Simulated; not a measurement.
Level of theory: DFT PBE, scalar-relativistic, plane waves, PAW. Settings: cutoff 420 eV, Γ-centred meshes spaced at most about 0.3 Å⁻¹, and about 0.25 Å⁻¹ or finer for metals (2π included), Gaussian smearing. No spin polarisation.

Temperature and zero-point effects are left out.

Two forms of BCl were relaxed alike.

1.

```
B Cl
1.0
     3.52028    0.00000    0.00000
    -1.76014    3.04865    0.00000
     0.00000    0.00000    3.41027
B Cl
1 1
Direct
  0.66667 0.33333 0.50000
  0.33333 0.66667 0.00000
```

2.

```
B Cl
1.0
     0.00000    2.58003    2.58003
     2.58003    0.00000    2.58003
     2.58003    2.58003    0.00000
B Cl
1 1
Direct
  0.00000 0.00000 0.00000
  0.50000 0.50000 0.50000
```

Problem. Which is lower in energy, and by how much?

Solution. Cell 2 is lower, by 101 meV/atom. Cell 1 has the tungsten carbide type, space group P-6m2 (No. 187), 18.3 Å³/atom and no gap on its mesh; cell 2 has the rock salt type, space group Fm-3m (No. 225), 17.2 Å³/atom and a gap of 0.03 eV. Counting Cl atoms around B (those within 1.25 times the shortest such distance or 1.15 times the sum of covalent radii; the shortest distance is added where it is long for a bond), cell 1 has B 6 from 2.7 Å and cell 2 has B 6 from 2.6 Å. The denser one is the lower, and pressure would at first widen the difference. Even the lower one lies +1.50 eV/atom against the reference forms of the elements (uncorrected), so neither is stable at this level. Both come from invented guesses. The lowest form computed isn't among them: it has space group P4_2/nmc (No. 137), 29.3 Å³/atom, is reached from a cell as deposited in COD and lies 1.90 eV/atom below the best shown.

Cells relaxed within their symmetry can be saddle points. Some types were kept out of the candidates beforehand, so the set may lack a known form.
